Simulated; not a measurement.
InCu₂ at several levels of theory

Method: DFT PBE, plane waves, PAW. The atoms stay where they are, in a cell that isn't relaxed at these levels; pressure is positive in compression. “Off” is scalar-relativistic.

```
CELL_PARAMETERS angstrom
4.29430 0.00000 0.00000
-2.14715 3.71897 0.00000
0.00000 0.00000 5.23280
ATOMIC_POSITIONS crystal
In 0.33333 0.66667 0.75000
In 0.66667 0.33333 0.25000
Cu 0.33333 0.66667 0.25000
Cu 0.66667 0.33333 0.75000
Cu 0.00000 0.00000 0.00000
Cu 0.00000 0.00000 0.50000
```

- plane-wave cutoff: 420 eV
- Γ-centred k-mesh: 9×9×8
- occupation rule: Gaussian smearing, 0.1 eV

| spin–orbit coupling | gap on mesh (eV) | P (GPa) |
| --- | --- | --- |
| off | metal | 14.1 |
| on | metal | 14.0 |

Wall times with 6 atoms in the input: PBE single point, 21 s; PBE single point with spin-orbit coupling, 3.2 min. They ran on one thread (processor not recorded). This isn't a like-for-like benchmark. The program was a development build.
